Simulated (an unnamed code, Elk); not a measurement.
# FeO: Fourier components of the all-electron density

```xyz
2
Lattice="1.5177 0.8762 2.5158 -1.5177 0.8762 2.5158 0.0000 -1.7525 2.5158" Properties=species:S:1:pos:R:3 pbc="T T T"
Fe    0.0000    0.0000    0.0000
O     0.0000    0.0000    3.7737
```

Atoms are numbered in the order listed.

The conventional cell has a = 3.035 Å, b = 3.035 Å, c = 7.547 Å, α = 90.00°, β = 90.00°, γ = 120.00°. Around Fe (atom 1) lie 6 O at 2.16 Å. O (atom 2) is surrounded by 6 Fe at 2.16 Å.

Structure: COD 9009770, as refined from experiment and not relaxed.

Semilocal functionals without U often leave such compounds metallic or with too small a gap, and the real magnetic order may differ.

Runs of this kind can end on a higher state of the open shell or of the magnetic order, so this needn't be the ground state of the method.

Theory: Elk 11.2.3 with local patches, DFT, PBE, all-electron APW+lo, Dirac cores, scalar-relativistic bands.

Sampling and basis: a Γ-centred 13×13×13 k mesh, Fermi–Dirac smearing of 0.0272 eV, R·Kmax = 8 on the mean sphere radius, lmax = 10, spin-polarised from start moments Fe1 up, ending with a cell moment of 4.00 μB; the unnamed code's LAPW agrees with Elk's plain run of this crystal in finding no gap and within 0.2 μB a magnetic atom in the moment (where the two part, Elk's levels and gaps are left out).

|F| is in electrons for the cell listed above (2 atoms), for atoms at rest (no thermal factor, no anomalous dispersion); h k l refer to that cell's reciprocal vectors, one member of each set of equal d and |F|. The magnetic column is the Fourier component of the spin density alone, without orbital moment.

| h k l | count | d (Å) | sin θ/λ (1/Å) | F modulus (e) | magnetic F modulus (μB) |
| --- | --- | --- | --- | --- | --- |
| 1 1 1 | 2 | 2.5158 | 0.199 | 14.22 | 2.373 |
| 1 0 0 | 6 | 2.4824 | 0.201 | ? | ? |
| 1 1 0 | 6 | 2.1570 | 0.232 | ? | ? |
| 1 1 2 | 6 | 1.5328 | 0.326 | 19.71 | 1.666 |
| 0 1 -1 | 6 | 1.5177 | 0.329 | 19.57 | 1.643 |
| 2 1 2 | 6 | 1.3090 | 0.382 | 11.18 | 1.053 |
| 2 0 1 | 12 | 1.2995 | 0.385 | 11.13 | 1.041 |
| 1 -1 1 | 6 | 1.2949 | 0.386 | 11.11 | 1.034 |
| 2 2 2 | 2 | 1.2579 | 0.397 | 16.95 | 1.138 |
| 0 2 0 | 6 | 1.2412 | 0.403 | ? | ? |
| 0 2 2 | 6 | 1.0785 | 0.464 | 14.81 | 0.826 |
| 2 2 3 | 6 | 0.9975 | 0.501 | 9.19 | 0.517 |

Problem. Fill in the row 1 1 0.

Solution. |F| = 24.20 e, magnetic 2.538 μB.

Problem. Fill in the row 1 0 0.

Solution. |F| = 14.16 e, magnetic 2.356 μB.

Problem. Fill in the row 0 2 0.

Solution. |F| = 16.76 e, magnetic 1.110 μB.

Problem. What is F(000)?

Solution. The number of electrons in the cell, 34.

Wall-clock times with 2 atoms in the input: unnamed code, 83 s on one thread (processor not recorded). The unnamed code was a development build.
